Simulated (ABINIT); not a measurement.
PIr2:

```
CELL_PARAMETERS angstrom
0.00000 2.76750 2.76750
2.76750 0.00000 2.76750
2.76750 2.76750 0.00000
ATOMIC_POSITIONS crystal
Ir 0.75000 0.75000 0.75000
Ir 0.25000 0.25000 0.25000
P 0.00000 0.00000 0.00000
```

Base run:

- Program: ABINIT 10.8.3 (patched build)
- Functional: AM05
- Potentials or basis: JTH PAW PBE v2.0
- Cutoff: 544 eV
- k mesh: 8 × 8 × 8
- Occupations: fermi-dirac, width 0.05 eV
- Spin: no spin polarisation

Its results: band gap on the k mesh none (metal or under the smearing width); pressure -2.0 GPa.

The run is repeated on the same cell with these changes: functional from AM05 to PBE. What comes out?

Band gap on the k mesh none (metal or under the smearing width); pressure 8.3 GPa.

PBE binds less tightly than AM05, so the same cell stands under more pressure.

Caveats: spin-orbit coupling is left out, which moves the levels of the heavy elements; the PAW data sets were made with another functional, which shifts forces and pressure a little (some runs).

Wall time of the runs with 3 atoms in the input: PBE band structure, 1.8 min; AM05 band structure, 1.8 min. They ran on one thread of Arm Neoverse V1. Launch command: `abinit run.abi > log 2>&1`. This isn't a like-for-like benchmark. The hosts were shared with other jobs.
